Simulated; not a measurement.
Runs of the program on Ag2S. Symmetry: Fm-3m, No. 225, cubic system. Conventional cell: a = 6.248 Å, b = 6.248 Å, c = 6.248 Å, α = 90.00°, β = 90.00°, γ = 90.00°. Ag (site symmetry -43m) is surrounded by 4 S at 2.71 Å. S (site symmetry m-3m) is surrounded by 8 Ag at 2.71 Å. The cell is a database's computed one.

```csv
task,level,cell,k mesh,smearing,points for each segment of the path,atoms under strain,mesh quality,gap on the mesh (eV),pressure (GPa),relaxed volume (Å³/atom)
single point,PBE,as given,7 × 7 × 7,gaussian 0.03 eV,-,-,not flagged,none,-0.3,-
relaxation of cell and atoms,BLYP+D4,relaxed,7 × 7 × 7,fermi-dirac 0.05 eV,-,-,not flagged,-,0.0,19.82
band structure,HSEsol,as given,4 × 4 × 4,fermi-dirac 0.05 eV,4,-,coarse,none,(a),-
single point,PBE,as given,7 × 7 × 7,gaussian 0.029 eV,-,-,not flagged,none,-0.3,-
band structure,HSE03,as given,4 × 4 × 4,fermi-dirac 0.05 eV,4,-,coarse,none,(b),-
elastic constants,LDA,as given,5 × 5 × 5,fermi-dirac 0.05 eV,-,relaxed,not flagged,none,-7.9,-
phonons,LDA,as given,5 × 5 × 5,fermi-dirac 0.05 eV,-,-,not flagged,none,-,-
relaxation of cell and atoms,BLYP+D3(BJ),relaxed,7 × 7 × 7,fermi-dirac 0.05 eV,-,-,not flagged,-,0.0,19.49
```

Alike in all rows: potentials or basis built-in PAW; no spin polarisation; cutoff (eV) 420.

Question: Fill in the values left out.

Answer: (a) -3.9; (b) -0.4.

Caveats: some runs use coarse meshes; the PAW data sets come from PBE, with cores solved anew for the run's functional, which leaves a small shift of forces and pressure (some runs); the plane-wave basis is chosen anew once the cell has moved, so the energies of steps on either side of that aren't comparable (some runs); the thresholds are loose for stress (some runs); the cell is more than 3 GPa from zero pressure, which shifts response properties (some runs); elastic constants of metals need much finer meshes, so these are rough (some runs); some modes are imaginary (some runs).

A k mesh can miss the band edges, and the runs leave out spin-orbit coupling on Ag.

A gap of «none» marks a metal or a gap under the smearing width.

Wall-clock times: PBE single point (2 runs, 3 atoms), 1.3 s each; BLYP+D4 cell relaxation (3 atoms), 3.7 s; BLYP+D3(BJ) cell relaxation (3 atoms), 4.1 s; LDA phonon run, 5.2 s; LDA elastic-constant run (3 atoms), 9.5 s; HSE03 band structure (3 atoms), 51 s; HSEsol band structure (3 atoms), 51 s. They ran on 2 threads of AMD EPYC 9R45 (Zen 5) or Intel Xeon Platinum 8175M (Skylake/Cascade Lake). Launch command: `dft run input.yaml --threads 2 --pin off --max-ram 5632MiB --backend cpu --events-out ev --progress --plain --runs-dir out`. Each time covers all that its run computed. The hosts were shared, so the times are rough. The program was a development build.
